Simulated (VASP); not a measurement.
LaPO4:

```
CELL_PARAMETERS angstrom
7.21806 0.00000 0.00000
-3.60903 6.25102 0.00000
0.00000 0.00000 6.45527
ATOMIC_POSITIONS crystal
La 0.00000 0.50000 0.66667
La 0.50000 0.50000 0.33333
La 0.50000 0.00000 0.00000
P 0.00000 0.50000 0.16667
P 0.50000 0.50000 0.83333
P 0.50000 0.00000 0.50000
O 0.44746 0.31149 0.97874
O 0.68851 0.13597 0.64541
O 0.86403 0.55254 0.31208
O 0.13597 0.44746 0.31208
O 0.55254 0.86403 0.35459
O 0.55254 0.68851 0.97874
O 0.44746 0.13597 0.35459
O 0.31149 0.44746 0.68792
O 0.13597 0.68851 0.02126
O 0.86403 0.31149 0.02126
O 0.68851 0.55254 0.68792
O 0.31149 0.86403 0.64541
```

The cell comes from a database or a generator and needn't be the stable form of this composition.

Base run:

```yaml
Program: VASP 6.6.1
Functional: r2SCAN
Potentials_or_basis: VASP PAW PBE potentials, release 64 (La, P, O)
Cutoff: 520 eV
k_mesh: 4 × 4 × 4
Occupations: fermi-dirac, width 0.02 eV
Spin: no spin polarisation
```

Its results: band gap on the k mesh 5.69 eV, indirect (least direct gap 5.73 eV); pressure 0.2 GPa; largest force 0.023 eV/Å.

Q: The run is repeated on the same cell with these changes: functional from r2SCAN to PBE. What comes out?

A: Band gap on the k mesh 4.92 eV, indirect (least direct gap 4.97 eV); pressure 3.6 GPa; largest force 0.703 eV/Å.

r2SCAN gives the wider gap, since meta-GGAs in the generalised Kohn-Sham scheme recover part of the derivative discontinuity.

Caveats: spin-orbit coupling is left out, which moves the levels of the heavy elements; the PAW data sets were made with another functional, which shifts forces and pressure a little (some runs).

A k mesh can miss the band edges.

Cost: of two timed runs behind this (inputs of 18 atoms), the shorter needed 9.8 min of wall time and the longer 21 min, on one MPI rank of Intel Xeon Platinum 8488C (Sapphire Rapids). Launch command: `mpirun -np 1 vasp_std > vasp.out`. The hosts were shared with other jobs, which can slow a run.
